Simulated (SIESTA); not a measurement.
Crystal: ThP.

```xyz
2
Lattice="0.0000 2.9120 2.9120 2.9120 0.0000 2.9120 2.9120 2.9120 0.0000" Properties=species:S:1:pos:R:3 pbc="T T T"
Th    2.8909    2.8890    2.9874
P    -0.1597    0.0342   -0.0802
```

The cell isn't the ideal one: atoms moved at random, drawn with an rms of 0.15 Å.

* Program: SIESTA 5.4.2
* Task: relaxation of the atoms
* Functional: PBE
* Potentials or basis: unnamed-code NC with unnamed-code NC actinides (PBE files)
* Basis: SZ (energy shift 0.01 Ry; radii capped at 9.5 bohr)
* Grid cutoff: 800 Ry
* Energy shift: 0.01 Ry
* k mesh: 8 × 8 × 8
* Occupations: fermi-dirac, width 0.05 eV
* Spin: no spin polarisation

At the start: pressure 20.3 GPa; volume 24.69 Å³/atom.

Where does the relaxation end?

Over 5 steps the energy falls by 164.4 meV/atom; space group Fm-3m (No. 225, to 0.05 Å).

The path:
| step | energy change (eV) | largest force (eV/Å) | pressure (GPa) |
| --- | --- | --- | --- |
| 1 | 0.0000 | 3.0409 | 20.31 |
| 2 | -0.2127 | 1.8169 | 18.56 |
| 3 | -0.3289 | 0.0210 | 17.49 |
| 4 | -0.3289 | 0.0132 | 17.49 |
| 5 | -0.3289 | 0.0033 | 17.49 |

Final structure:
```cif
data_structure
_symmetry_space_group_name_H-M 'P 1'
_symmetry_Int_Tables_number 1
_cell_length_a 4.1182
_cell_length_b 4.1182
_cell_length_c 4.1182
_cell_angle_alpha 60.000
_cell_angle_beta 60.000
_cell_angle_gamma 60.000
_cell_volume 49.39
loop_
_atom_site_label
_atom_site_type_symbol
_atom_site_fract_x
_atom_site_fract_y
_atom_site_fract_z
_atom_site_occupancy
Th1 Th 0.51602 0.48312 0.48590 1
P1 P 0.01603 0.98313 0.98584 1
```

Caveat: the basis has no polarisation orbitals; short orbitals over semicore shells can move pressures by several GPa; the basis of atomic orbitals isn't converged, which shifts pressures, moduli and gaps.

The SIESTA run behind this (2 atoms in its input, 2 SCF iterations) needed 69 s on one thread of Arm Neoverse V2. The host was shared with other jobs, which can slow a run.
